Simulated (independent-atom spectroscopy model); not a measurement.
Calculated thin-foil intensities (RBEB ionisation, xraylib yields and rates) for an ideal detector. Only a fixed set of main lines is modelled (Kα, Kβ; from Sc Lℓ, Lη, Lα, Lβ1-4,6,15, Lγ1-3; from Gd Mα and Mβ, which are rough), and Siegbahn partners within 80 eV are merged at their weighted mean. Lines under 0.5 % are left out. Conditions: 60 keV beam, spectrum up to 10 keV.

Task: Which composition gives this spectrum?

```tsv
energy (keV)	relative intensity
0.525	100.0
0.811	5.9
0.831	1.4
0.929	94.1
0.949	24.2
1.022	4.7
3.313	83.5
3.590	9.7
8.041	66.4
8.905	8.9
```

In this model the signal per atom, relative to the largest, is 0.531 for the peak at 0.525, 1.00 for the peak at 0.929, 0.887 for the peak at 3.313.

A. K₃Cu₂O₄
B. KCuO
C. K₂Cu₃O₂
D. KCuO₂

Result: D. Assignments: 0.525 O Kα1,2, 0.811 Cu Lℓ, 0.831 Cu Lη, 0.929 Cu Lα1,2, 0.949 Cu Lβ1, 1.022 Cu Lβ3,4, 3.313 K Kα1,2, 3.590 K Kβ1,3, 8.041 Cu Kα1,2, 8.905 Cu Kβ1,3. Intensity over signal per atom gives O 100.0/0.531 ≈ 190, Cu 94.1/1.00 ≈ 94, K 83.5/0.887 ≈ 94, in the ratio 2 : 1 : 1.
